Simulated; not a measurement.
## Bands of YAl2Si2

```yaml
crystal:
  lattice:
    - [4.19500, 0.00000, 0.00000]
    - [-2.09750, 3.63298, 0.00000]
    - [0.00000, 0.00000, 6.58100]
  atoms:
    - { symbol: Y, position: [0.00000, 0.00000, 0.00000] }
    - { symbol: Al, position: [0.33333, 0.66667, 0.64440] }
    - { symbol: Al, position: [0.66667, 0.33333, 0.35560] }
    - { symbol: Si, position: [0.33333, 0.66667, 0.25990] }
    - { symbol: Si, position: [0.66667, 0.33333, 0.74010] }
```

Atoms are numbered in the order listed.

The conventional cell has a = 4.195 Å, b = 4.195 Å, c = 6.581 Å, α = 90.00°, β = 90.00°, γ = 120.00°. Y (atom 1) is surrounded by 6 Si at 2.97 Å and 6 Al at 3.37 Å. Al (atom 2) has 4 Si at 2.50 to 2.53 Å as nearest neighbours. Si (atom 4) has 4 Al at 2.50 to 2.53 Å as nearest neighbours.

The cell is COD entry 1521447, as deposited and not checked against the literature; nothing was relaxed.

Spin polarisation is left out, and whether a magnetic state lies lower isn't shown here.

Level of theory: DFT, PBE, all-electron LAPW, scalar-relativistic.

Sampling and basis: a Γ-centred 9×9×5 k mesh, Fermi–Dirac smearing of 0.05 eV, basis error target 0.5 meV/atom, no spin polarisation.

Points in fractions of the reciprocal vectors of this cell: Γ (0, 0, 0), M (0.5, 0, 0), K (0.333, 0.333, 0), A (0, 0, 0.5), L (0.5, 0, 0.5), H (0.333, 0.333, 0.5). The path joins them by straight lines in the order Γ–M–K–Γ–A–L–H–A–L; legs that retrace an earlier one aren't tabulated. Energies are in eV from the Fermi level.

Task: Is there a gap?

Result: none: with an odd electron count and no spin polarisation the bands can't all be full, a metal in this set-up (spin order or a larger cell could open a gap).

Task: List the levels between -14 and 2 eV at the symmetry points.

Result: 
Γ: -11.04, -8.50, -5.69, -2.41 (×2), -0.56, -0.32 (×2), 0.60 (×2), 0.61, 0.71, 1.51 (×2)
M: -9.12, -8.34, -6.35, -4.82, -3.35, -3.04 (×2), -2.21, -1.23
K: -8.49 (×2), -5.65 (×2), -5.06, -2.96 (×2), -2.60, 1.08
A: -10.62, -9.53, -3.37, -2.83, -1.77 (×2), -1.69 (×2), -0.23, 0.32 (×2), 1.19
L: -9.18, -8.08, -6.24, -6.01, -3.34, -2.84, -1.60, -1.16, -0.83, 0.10, 1.38, 1.83, 1.94
H: -8.48 (×2), -5.89 (×2), -4.50, -3.72, -2.13 (×2), 0.69 (×2)

Cost: the run behind this (5 atoms in its input) took 37 s of wall time on 2 threads (processor not recorded). The program was a development build.
